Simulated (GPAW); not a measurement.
# GaP (F-43m) in GPAW: a series of runs, part 2 of 2

GPAW 26.7.0. Earlier steps stand in the parts before.

## (3) Equation of state, PBE

File run.py:

```python
import spglib
from ase import Atoms
from ase.eos import EquationOfState
from ase.io import Trajectory, read
from ase.units import GPa
from gpaw import GPAW

atoms = read('GaP.cif')
cell, positions, numbers = spglib.find_primitive(
    (atoms.cell[:], atoms.get_scaled_positions(), atoms.numbers), symprec=1e-4)
atoms = Atoms(numbers, cell=cell, scaled_positions=positions, pbc=True)

traj = Trajectory('eos.traj', 'w')
volumes, energies = [], []
for x in [0.94, 0.96, 0.98, 1.0, 1.02, 1.04, 1.06]:
    a = atoms.copy()
    a.set_cell(atoms.cell * x**(1 / 3), scale_atoms=True)
    calc = GPAW(mode='lcao',
                h=0.18,
                basis='sz(dzp)',
                xc='PBE',
                kpts={'size': (8, 8, 8), 'gamma': True},
                occupations={'name': 'fermi-dirac', 'width': 0.05},
                convergence={'density': 1e-05, 'energy': 1e-05},
                maxiter=150,
                txt=f'eos-{x:.2f}.txt')
    a.calc = calc
    energies.append(a.get_potential_energy(force_consistent=True))
    volumes.append(a.get_volume())
    calc.write(f'eos-{x:.2f}.gpw')
    traj.write(a)
    print(f'{x:.2f} {volumes[-1]:10.4f} A^3 {energies[-1]:14.6f} eV', flush=True)

v0, e0, B = EquationOfState(volumes, energies, eos='birchmurnaghan').fit()
print(f'V0 = {v0:.4f} A^3, E0 = {e0:.6f} eV, B0 = {B / GPa:.2f} GPa')
```

File GaP.cif:

```cif
data_GaP
_cell_length_a 5.45050000
_cell_length_b 5.45050000
_cell_length_c 5.45050000
_cell_angle_alpha 90.00000000
_cell_angle_beta 90.00000000
_cell_angle_gamma 90.00000000
_space_group_name_H-M_alt 'F-43m'
_space_group_name_Hall 'F -4 2 3'
_space_group_IT_number 216
loop_
_space_group_symop_operation_xyz
'x,y,z'
'y,-x,-z'
'-x,-y,z'
'-y,x,-z'
'x,-y,-z'
'y,x,z'
'-x,y,-z'
'-y,-x,z'
'z,x,y'
'-z,y,-x'
'z,-x,-y'
'-z,-y,x'
'-z,x,-y'
'z,y,x'
'-z,-x,y'
'z,-y,-x'
'y,z,x'
'-x,-z,y'
'-y,z,-x'
'x,-z,-y'
'-y,-z,x'
'x,z,y'
'y,-z,-x'
'-x,z,-y'
'x,y+1/2,z+1/2'
'y,-x+1/2,-z+1/2'
'-x,-y+1/2,z+1/2'
'-y,x+1/2,-z+1/2'
'x,-y+1/2,-z+1/2'
'y,x+1/2,z+1/2'
'-x,y+1/2,-z+1/2'
'-y,-x+1/2,z+1/2'
'z,x+1/2,y+1/2'
'-z,y+1/2,-x+1/2'
'z,-x+1/2,-y+1/2'
'-z,-y+1/2,x+1/2'
'-z,x+1/2,-y+1/2'
'z,y+1/2,x+1/2'
'-z,-x+1/2,y+1/2'
'z,-y+1/2,-x+1/2'
'y,z+1/2,x+1/2'
'-x,-z+1/2,y+1/2'
'-y,z+1/2,-x+1/2'
'x,-z+1/2,-y+1/2'
'-y,-z+1/2,x+1/2'
'x,z+1/2,y+1/2'
'y,-z+1/2,-x+1/2'
'-x,z+1/2,-y+1/2'
'x+1/2,y,z+1/2'
'y+1/2,-x,-z+1/2'
'-x+1/2,-y,z+1/2'
'-y+1/2,x,-z+1/2'
'x+1/2,-y,-z+1/2'
'y+1/2,x,z+1/2'
'-x+1/2,y,-z+1/2'
'-y+1/2,-x,z+1/2'
'z+1/2,x,y+1/2'
'-z+1/2,y,-x+1/2'
'z+1/2,-x,-y+1/2'
'-z+1/2,-y,x+1/2'
'-z+1/2,x,-y+1/2'
'z+1/2,y,x+1/2'
'-z+1/2,-x,y+1/2'
'z+1/2,-y,-x+1/2'
'y+1/2,z,x+1/2'
'-x+1/2,-z,y+1/2'
'-y+1/2,z,-x+1/2'
'x+1/2,-z,-y+1/2'
'-y+1/2,-z,x+1/2'
'x+1/2,z,y+1/2'
'y+1/2,-z,-x+1/2'
'-x+1/2,z,-y+1/2'
'x+1/2,y+1/2,z'
'y+1/2,-x+1/2,-z'
'-x+1/2,-y+1/2,z'
'-y+1/2,x+1/2,-z'
'x+1/2,-y+1/2,-z'
'y+1/2,x+1/2,z'
'-x+1/2,y+1/2,-z'
'-y+1/2,-x+1/2,z'
'z+1/2,x+1/2,y'
'-z+1/2,y+1/2,-x'
'z+1/2,-x+1/2,-y'
'-z+1/2,-y+1/2,x'
'-z+1/2,x+1/2,-y'
'z+1/2,y+1/2,x'
'-z+1/2,-x+1/2,y'
'z+1/2,-y+1/2,-x'
'y+1/2,z+1/2,x'
'-x+1/2,-z+1/2,y'
'-y+1/2,z+1/2,-x'
'x+1/2,-z+1/2,-y'
'-y+1/2,-z+1/2,x'
'x+1/2,z+1/2,y'
'y+1/2,-z+1/2,-x'
'-x+1/2,z+1/2,-y'
loop_
_atom_site_label
_atom_site_type_symbol
_atom_site_symmetry_multiplicity
_atom_site_Wyckoff_symbol
_atom_site_fract_x
_atom_site_fract_y
_atom_site_fract_z
_atom_site_occupancy
Ga1 Ga 4 a 0.0000000000 0.0000000000 0.0000000000 1
P1 P 4 c 0.2500000000 0.2500000000 0.2500000000 1
```

Potentials or basis: GPAW PAW data sets (gpaw-data 1.2.1), lcao:sz(dzp).

Launch:

```bash
> OMP_NUM_THREADS=1 python run.py
```

These settings aren't checked as converged: the numbers below hold their error.

Results:

```yaml
Equilibrium_volume: "22.24 Å³/atom (rough: see the caveat)"
Bulk_modulus: 64 GPa (rough)
```

Caveat: the data sets keep Ga 3d, Li 1s and Be 1s frozen, and some such compounds lay over 1.5 % in volume off other programs; the real-space grid adds noise to forces; the minimum lies near or beyond the end of the volumes run; the basis of atomic orbitals isn't converged, which shifts pressures, moduli and gaps.

## (4) Band structure, PW91, spin-orbit coupling, no magnetisation

File run.py:

```python
import numpy as np
from ase.dft.bandgap import bandgap
from ase.io import read, write
from ase.units import GPa
from gpaw import GPAW, PW, setup_paths
from gpaw.spinorbit import soc_eigenstates

setup_paths.insert(0, '.')

atoms = read('GaP.cif')

calc = GPAW(mode=PW(600),
            xc='GGA_X_PW91+GGA_C_PW91',
            kpts={'size': (8, 8, 8), 'gamma': True},
            occupations={'name': 'fermi-dirac', 'width': 0.05},
            nbands=11,
            convergence={'density': 1e-05, 'energy': 1e-05},
            maxiter=150,
            txt='gpaw.txt')
atoms.calc = calc
energy = atoms.get_potential_energy()
forces = atoms.get_forces()
stress = atoms.get_stress()
calc.write('gs.gpw')
write('result.traj', atoms)
print(f'Energy: {energy:.6f} eV')
print('Forces (eV/A):')
print(forces.round(4))
print('Stress (GPa):', (stress / GPa).round(3))
print('Fermi level:', round(calc.get_fermi_level(), 4), 'eV')
print(f'Gap: {bandgap(calc)[0]:.4f} eV, direct: {bandgap(calc, direct=True)[0]:.4f} eV')

path = atoms.cell.bandpath('GXWKGLUWLK,UX', npoints=100, eps=1e-4)
bs_calc = calc.fixed_density(kpts=path, symmetry='off', nbands=21,
                             convergence={'bands': 'CBM+6.0', 'eigenstates': 1e-6}, txt='bands.txt')
bs = bs_calc.band_structure()
bs.write('bs.json')
print(f'Gap on the path: {bandgap(bs_calc)[0]:.4f} eV')

soc = soc_eigenstates(bs_calc, theta=90, phi=45)
np.savetxt('soc_bands.dat', soc.eigenvalues(), fmt='%.4f')
mesh = soc_eigenstates('gs.gpw', theta=90, phi=45)
np.savetxt('soc_mesh.dat', mesh.eigenvalues(), fmt='%.4f')
print('Fermi level with spin-orbit coupling:', round(mesh.fermi_level, 4), 'eV')
```

File GaP.cif:

```cif
data_GaP
_cell_length_a 3.85408551
_cell_length_b 3.85408551
_cell_length_c 3.85408551
_cell_angle_alpha 60.00000000
_cell_angle_beta 60.00000000
_cell_angle_gamma 60.00000000
_space_group_name_H-M_alt 'P1'
_space_group_name_Hall 'P 1'
_space_group_IT_number 1
loop_
_space_group_symop_operation_xyz
'x,y,z'
loop_
_atom_site_label
_atom_site_type_symbol
_atom_site_symmetry_multiplicity
_atom_site_Wyckoff_symbol
_atom_site_fract_x
_atom_site_fract_y
_atom_site_fract_z
_atom_site_occupancy
Ga1 Ga 1 a 0.0000000000 0.0000000000 0.0000000000 1
P1 P 1 a 0.7500000000 0.7500000000 0.7500000000 1
```

Potentials or basis: PAW data sets generated in the run's folder for this functional, pw.

Launch:

```bash
> gpaw-setup -f GGA_X_PW91+GGA_C_PW91 Ga P
> OMP_NUM_THREADS=1 python run.py
```

The run converged. Its results:

| Item | Value |
| --- | --- |
| Free energy | -9.0662 eV |
| Pressure | 4.3 GPa |
| Band gap on the k mesh | 1.64 eV, indirect (least direct gap 1.82 eV) |
| Band gap along the path | 1.58 eV, indirect (least direct gap 1.82 eV) |

Levels at the corners of the path, in eV from the valence-band top:
| point | band 4 | band 5 | band 6 | band 7 | band 8 | band 9 | band 10 | band 11 | band 12 | band 13 |
| --- | --- | --- | --- | --- | --- | --- | --- | --- | --- | --- |
| Γ | -0.09 | 0.00 | 0.00 | 0.00 | 0.00 | 1.82 | 1.82 | 3.79 | 3.79 | 3.96 |
| X | -6.76 | -2.70 | -2.70 | -2.68 | -2.68 | 1.64 | 1.64 | 1.82 | 1.82 | 10.54 |
| W | -6.53 | -3.62 | -3.60 | -3.45 | -3.40 | 4.70 | 4.71 | 4.86 | 4.89 | 6.05 |
| K | -6.54 | -3.96 | -3.94 | -2.27 | -2.27 | 2.18 | 2.19 | 4.80 | 4.81 | 8.22 |
| Γ | -0.09 | 0.00 | 0.00 | 0.00 | 0.00 | 1.82 | 1.82 | 3.79 | 3.79 | 3.96 |
| L | -6.63 | -1.18 | -1.18 | -1.10 | -1.10 | 1.67 | 1.67 | 4.70 | 4.70 | 4.76 |
| U | -6.54 | -3.96 | -3.94 | -2.27 | -2.27 | 2.18 | 2.19 | 4.80 | 4.81 | 8.22 |
| W | -6.53 | -3.62 | -3.60 | -3.45 | -3.40 | 4.70 | 4.71 | 4.86 | 4.89 | 6.05 |
| L | -6.63 | -1.18 | -1.18 | -1.10 | -1.10 | 1.67 | 1.67 | 4.70 | 4.70 | 4.76 |
| K | -6.54 | -3.96 | -3.94 | -2.27 | -2.27 | 2.18 | 2.19 | 4.80 | 4.81 | 8.22 |
| U | -6.54 | -3.96 | -3.94 | -2.27 | -2.27 | 2.18 | 2.19 | 4.80 | 4.81 | 8.22 |
| X | -6.76 | -2.70 | -2.70 | -2.68 | -2.68 | 1.64 | 1.64 | 1.82 | 1.82 | 10.54 |

Caveat: the data sets keep Ga 3d, Li 1s and Be 1s frozen, and some such compounds lay over 1.5 % in volume off other programs; spin-orbit coupling was added after a scalar SCF, so levels and gaps hold it while energy, forces, pressure and moments don't; this program's spin-orbit splittings come out too wide for heavy elements.

## (5) Equation of state, PBEsol+D3(BJ)

File run.py:

```python
from ase import Atoms
from ase.calculators.mixing import SumCalculator
from ase.eos import EquationOfState
from ase.io import Trajectory
from ase.units import GPa
from dftd3.ase import DFTD3
from gpaw import GPAW, PW, setup_paths

setup_paths.insert(0, '.')

atoms = Atoms(['Ga', 'P'],
              cell=[[0.0, 2.72525, 2.72525],
                    [2.72525, 0.0, 2.72525],
                    [2.72525, 2.72525, 0.0]],
              scaled_positions=[[0.0, 0.0, 0.0],
                                [0.75, 0.75, 0.75]],
              pbc=True)

traj = Trajectory('eos.traj', 'w')
volumes, energies = [], []
for x in [0.94, 0.96, 0.98, 1.0, 1.02, 1.04, 1.06]:
    a = atoms.copy()
    a.set_cell(atoms.cell * x**(1 / 3), scale_atoms=True)
    calc = GPAW(mode=PW(600),
                xc='PBEsol',
                kpts={'size': (8, 8, 8), 'gamma': True},
                occupations={'name': 'fermi-dirac', 'width': 0.05},
                nbands=11,
                convergence={'density': 1e-05, 'energy': 1e-05},
                maxiter=150,
                txt=f'eos-{x:.2f}.txt')
    a.calc = SumCalculator([calc, DFTD3(method='pbesol', damping='d3bj')])
    energies.append(a.get_potential_energy())
    volumes.append(a.get_volume())
    p = -a.get_stress()[:3].mean() / GPa
    calc.write(f'eos-{x:.2f}.gpw')
    traj.write(a)
    print(f'{x:.2f} {volumes[-1]:10.4f} A^3 {energies[-1]:14.6f} eV {p:9.3f} GPa', flush=True)

v0, e0, B = EquationOfState(volumes, energies, eos='birchmurnaghan').fit()
print(f'V0 = {v0:.4f} A^3, E0 = {e0:.6f} eV, B0 = {B / GPa:.2f} GPa')
```

Launch:

```bash
> gpaw-setup -f PBEsol Ga P
> OMP_NUM_THREADS=1 python run.py
```

The run converged. Its results:

- Equilibrium volume: 20.10 Å³/atom
- Bulk modulus: 93 GPa
- Pressure derivative of the bulk modulus: 4.6

Energy against volume, from the lowest point:
```tsv
volume (Å³/atom)	energy (meV/atom)
19.026	18.06
19.431	6.56
19.836	0.74
20.240	0.00
20.645	3.82
21.050	11.69
21.455	23.18
```

Caveat: the data sets keep Ga 3d, Li 1s and Be 1s frozen, and some such compounds lay over 1.5 % in volume off other programs.

## (6) Overview

| task | level | potentials or basis | spin | k mesh | cutoff (eV) | ranks | maxiter | band path | band points | spin axis theta (degrees) | mesh quality | V0 of scaled cells (Å³/atom) | B0 (GPa) |
| --- | --- | --- | --- | --- | --- | --- | --- | --- | --- | --- | --- | --- | --- |
| equation of state | HSEsol | GPAW PAW data sets (gpaw-data 1.2.1), pw | off | 4 × 4 × 4 | 450 | 4 | 60 | - | - | - | coarse | 20.13 | 99 |
| band structure | PW91 | PAW data sets generated in the run's folder for this functional, pw | SOC, no magnetisation | 8 × 8 × 8 | 600 | - | 150 | GXWKGLUWLK,UX | 100 | 90 | not flagged | - | - |
| equation of state | PBEsol+D3(BJ) | PAW data sets generated in the run's folder for this functional, pw | off | 8 × 8 × 8 | 600 | - | 150 | - | - | - | not flagged | 20.10 | 93 |

Alike in all rows: cell as given; smearing fermi-dirac 0.05 eV.

Caveats: some runs use coarse meshes; the data sets keep Ga 3d, Li 1s and Be 1s frozen, and some such compounds lay over 1.5 % in volume off other programs; exact exchange converges slowly with the k mesh, and this mesh is small (some runs); the PAW data sets were made with another functional, which shifts forces and pressure a little (some runs); spin-orbit coupling was added after a scalar SCF, so levels and gaps hold it while energy, forces, pressure and moments don't (some runs); this program's spin-orbit splittings come out too wide for heavy elements (some runs).

Total energies depend on the potentials used, so only differences within one code and one set of settings carry meaning.

## (7) Against experiment

Step 4. Measured gap of GaP: 2.34 eV (indirect; 10 K; quoted in “Stacking defects in GaP nanowires: Electronic structure and optical properties”, 2018, arxiv:1810.01194). This calculation gives 1.58 eV (-0.76 eV). The value is that of PW91, without temperature or zero-point motion. Semilocal functionals fall short of measured gaps as a rule.

Step 5. Against the measured bulk modulus of GaP, 87.5 GPa (“Phosphorous dimerization in GaP at high pressure”, 2017, arxiv:1709.06667), the calculated 93 GPa is off by +6.0 %. The fit is for a static lattice scaled at fixed shape and fixed fractional positions.
